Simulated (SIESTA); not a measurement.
Crystal: LaTe.

```
La Te
1.0
     0.00000    3.21800    3.21800
     3.21800    0.00000    3.21800
     3.21800    3.21800    0.00000
La Te
1 1
Cartesian
  0.0000 0.0000 0.0000
  3.2180 3.2180 3.2180
```

- Program: SIESTA 5.4.2
- Task: relaxation of cell and atoms
- Functional: PBE
- Potentials or basis: PseudoDojo 0.4 standard (PBE files)
- Basis: DZ (energy shift 0.002 Ry; radii capped at 9.5 bohr)
- Grid cutoff: 1200 Ry
- Energy shift: 0.002 Ry
- k mesh: 5 × 5 × 5
- Occupations: fermi-dirac, width 0.05 eV
- Spin: no spin polarisation

At the start: pressure 3.8 GPa; volume 33.32 Å³/atom.

Problem. How do energy, volume and symmetry change on relaxing?

Solution. Over 4 steps the energy falls by 23.7 meV/atom and the volume is 35.44 Å³/atom (+6.4 %); space group Fm-3m (No. 225, to 0.05 Å).

Step by step:
```
step  energy change (eV)  largest force (eV/Å)  pressure (GPa)  volume (Å³)
   1              0.0000                0.0000            3.82        66.65
   2             -0.0061                0.0000            3.55        66.91
   3             -0.0473                0.0000            0.23        70.56
   4             -0.0475                0.0000           -0.02        70.88
```

Final structure:
```
CELL_PARAMETERS angstrom
0.00004 3.28479 3.28479
3.28479 0.00004 3.28479
3.28479 3.28479 0.00004
ATOMIC_POSITIONS crystal
La 0.00000 0.00000 0.00000
Te 0.50000 0.50000 0.50000
```

Caveat: the basis has no polarisation orbitals; semicore shells carry a single zeta, which can move pressures by several GPa and volumes by a few percent; the basis of atomic orbitals isn't converged, which shifts pressures, moduli and gaps.

The PBE cell relaxation behind this (2 atoms in its input) took 2.6 min of wall time on one thread of Arm Neoverse V1. Command: `siesta < LaTe.fdf > LaTe.out 2>&1`. The host was shared with other jobs, which can slow a run.
